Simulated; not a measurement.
AgI:

```xyz
2
Lattice="0.0000 3.0845 3.0845 3.0845 0.0000 3.0845 3.0845 3.0845 0.0000" Properties=species:S:1:pos:R:3 pbc="T T T"
I     3.0845    3.0845    3.0845
Ag    0.0000    0.0000    0.0000
```

Measurements of this composition are mostly on another form, of space group No. 229.

Base run:

| Property | Result |
| --- | --- |
| Program | unnamed code |
| Functional | PBEsol |
| Potentials or basis | all-electron LAPW, scalar-relativistic |
| Cutoff | 196 eV (chosen from the basis error) |
| Basis error allowed | 0.001 eV/atom |
| k mesh | 6 × 6 × 6 |
| Occupations | fermi-dirac, width 0.05 eV |
| Spin | no spin polarisation |

Its results: band gap on the k mesh 0.63 eV, indirect (least direct gap 2.13 eV); pressure -3.3 GPa.

The run is repeated on the same cell with these changes: potentials or basis from all-electron LAPW, scalar-relativistic to all-electron LAPW, relativistic spinors; spin from no spin polarisation to spin-orbit coupling, no magnetisation. What comes out?

Band gap on the k mesh 0.38 eV, indirect (least direct gap 1.77 eV); pressure -3.2 GPa.

Spin-orbit coupling splits the band edges, which narrows the gap.

Caveats: spin-orbit coupling is left out, which moves the levels of the heavy elements (some runs).

Wall-clock times with 2 atoms in the input: PBEsol band structure, 3 s; PBEsol band structure with spin-orbit coupling, 20 s. They ran on one thread of AMD EPYC 9R45 (Zen 5). The times give a sense of scale, and aren't a controlled comparison. The hosts were shared with other jobs. The program was a development build.
